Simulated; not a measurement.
ZrNi:

```
CELL_PARAMETERS angstrom
1.63400 -4.96850 0.00000
1.63400 4.96850 0.00000
0.00000 0.00000 4.10100
ATOMIC_POSITIONS crystal
Zr 0.36090 0.63910 0.75000
Zr 0.63910 0.36090 0.25000
Ni 0.08170 0.91830 0.75000
Ni 0.91830 0.08170 0.25000
```

Program: an electronic-structure code. Alike in all runs: task band structure; potentials or basis all-electron LAPW, scalar-relativistic; spin collinear, ferromagnetic start; cell as given; k mesh 9 × 9 × 7; cutoff (eV) 255; smearing fermi-dirac 0.05 eV; basis error allowed 0.002 eV/atom.

Problem. Order these runs on this cell by their pressure, lowest first.
A. level LDA
B. level PBEsol
C. level r2SCAN

Solution. A (-8.7 GPa), B (-4.5 GPa), C (-1.1 GPa).

Caveats: the starting moments weren't kept.

Run times: 3 timed runs behind this (inputs of 4 atoms) took 78 s to 2 min of wall time each, on 4 threads of Arm Neoverse V1. The hosts were shared with other jobs. The program was a development build.
